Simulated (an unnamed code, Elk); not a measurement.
# Do two all-electron codes agree on Ta?

```
Ta
1.0
    -1.65493    1.65493    1.65493
     1.65493   -1.65493    1.65493
     1.65493    1.65493   -1.65493
Ta
1
Direct
  0.00000 0.00000 0.00000
```

Structure from Materials Project entry mp-50 (possibly hypothetical), not relaxed further.

Spin polarisation is left out, and whether a magnetic state lies lower isn't shown here.

Spin–orbit coupling is left out, though it moves levels of the heavy atoms by tenths of an eV or more.

All numbers are computed: DFT, PBE, all-electron LAPW, scalar-relativistic (unnamed code); DFT, PBE, all-electron APW+lo, Dirac cores, scalar-relativistic bands (Elk 11.2.3 with local patches).

For LAPW: a Γ-centred 14×14×14 k mesh, Fermi–Dirac smearing of 0.05 eV, basis error target 1 meV/atom, no spin polarisation. Elk uses a Γ-centred 14×14×14 k mesh, Fermi–Dirac smearing of 0.0272 eV, R·Kmax = 8 on the mean sphere radius, lmax = 10.

Levels are in eV from the Fermi level of each run, named by the unnamed code's filling and matched by band index.

Question: Give the gap or its absence and band levels at some symmetry points as each program finds them.

Answer: Gap: none: with an odd electron count and no spin polarisation the bands can't all be full, a metal in this set-up (spin order or a larger cell could open a gap).
```csv
quantity,unnamed code,Elk,difference
"third level below zero at H (0.500, -0.500, 0.500)",-18.813,-18.848,-0.035
"highest filled level at H (0.500, -0.500, 0.500)",-3.763,-3.754,+0.009
"lowest empty level at H (0.500, -0.500, 0.500)",6.781,6.904,+0.123
"third level below zero at Γ (0.000, 0.000, 0.000)",-18.830,-18.868,-0.038
"highest filled level at Γ (0.000, 0.000, 0.000)",-7.874,-7.866,+0.008
"lowest empty level at Γ (0.000, 0.000, 0.000)",0.731,0.744,+0.013
"third level below zero at P (0.250, 0.250, 0.250)",-1.223,-1.213,+0.010
"lowest empty level at P (0.250, 0.250, 0.250)",5.055,5.124,+0.069
```

Question: How closely do the listed levels (all under 8 eV) agree, and where least?

Answer: On average within 38 meV; the largest difference is 123 meV, for the lowest empty level at H (0.500, -0.500, 0.500). Mesh, smearing or basis can differ between the runs, so the differences give a measure of numerical error and don't rank the programs.

Wall-clock: unnamed code, 13 s, on one thread (processor not recorded). Time covers all that its run computed. The unnamed code was a development build.
